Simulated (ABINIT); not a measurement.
ZrGeS:

```
CELL_PARAMETERS angstrom
3.62600 0.00000 0.00000
0.00000 3.62600 0.00000
0.00000 0.00000 8.01900
ATOMIC_POSITIONS crystal
Zr 0.50000 0.00000 0.72400
Zr 0.00000 0.50000 0.27600
Ge 0.50000 0.50000 0.00000
Ge 0.00000 0.00000 0.00000
S 0.50000 0.00000 0.37800
S 0.00000 0.50000 0.62200
```

| Quantity | Value |
| --- | --- |
| Program | ABINIT 10.8.3 (patched build) |
| Task | single point |
| Functional | PBE |
| Potentials or basis | JTH PAW PBE v2.0 |
| Cutoff | 599 eV |
| k mesh | 7 × 7 × 4 |
| Occupations | fermi-dirac, width 0.05 eV |
| Spin | no spin polarisation |

On this cell: pressure 2.5 GPa; largest force 0.118 eV/Å; band gap on the k mesh none (metal or under the smearing width).

The same run follows on a disturbed copy (atoms moved at random, drawn with an rms of 0.05 Å):

```
Zr Ge S
1.0
     3.62600    0.00000    0.00000
     0.00000    3.62600    0.00000
     0.00000    0.00000    8.01900
Zr Ge S
2 2 2
Cartesian
  1.8129 0.0046 5.7676
  0.0001 1.7974 2.1929
  1.8043 1.7995 -0.0278
  -0.0112 0.0580 0.0218
  1.8263 0.0142 3.0766
  0.0127 1.7801 5.0103
```

**Question.** What does the disturbed cell give?

**Answer.** The energy (extrapolated to zero smearing) moves by +11.2 meV/atom; pressure 2.7 GPa; largest force 0.711 eV/Å; band gap on the k mesh none (metal or under the smearing width).

Forces on the atoms (eV/Å):
```
Zr   0.045 -0.261  0.633
Zr   0.039  0.368  0.537
Ge   0.016  0.443  0.028
Ge   0.040 -0.635 -0.318
S   -0.068 -0.243 -0.449
S   -0.072  0.327 -0.430
```

Stress tensor (GPa, compression positive):
```
 2.40 -0.02 -0.01
-0.02  2.87  0.32
-0.01  0.32  2.81
```

Of two timed runs behind this (PBE single point; inputs of 6 atoms), the shorter took 3.2 min of wall time and the longer 28 min, on one thread of Arm Neoverse V2. Launch command: `abinit run.abi > log 2>&1`. The hosts were shared with other jobs, which can slow a run.
